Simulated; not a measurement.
## LaAg across functionals

```
La Ag
1.0
     3.80799    0.00000    0.00000
     0.00000    3.80799    0.00000
     0.00000    0.00000    3.81828
La Ag
1 1
Direct
  0.50000 0.50000 0.50000
  0.00000 0.00000 0.00000
```

Atom numbers follow the list: La1, Ag2.

Structure from Materials Project entry mp-1948 (possibly hypothetical), not relaxed further.

No spin–orbit coupling, which matters for the heavy atoms here.

One fixed cell is solved with several functionals by all-electron LAPW, scalar-relativistically. A positive pressure means that the functional wants a larger cell.

The runs use a Γ-centred 10×10×10 k mesh, Fermi–Dirac smearing of 0.05 eV, basis error target 1 meV/atom, no spin polarisation.

```
setting  P (GPa)  lowest level at Γ above −25 eV, from the valence-band top or, without a gap, the Fermi level (eV)
 PBEsol        ?                                                                                             -16.46
    LDA    -4.46                                                                                             -16.46
 r²SCAN     0.22                                                                                                  ?
    PBE     0.86                                                                                             -16.53
```

Q: Fill in "lowest level at Γ above −25 eV, from the valence-band top or, without a gap, the Fermi level (eV)" for the row "r²SCAN".

A: -17.37.

Q: Fill in "P (GPa)" for the row "PBEsol".

A: -2.41.

Cost: 4 timed runs behind this (inputs of 2 atoms) took 37 to 41 s of wall time each, on one thread (processor not recorded). The program was a development build.
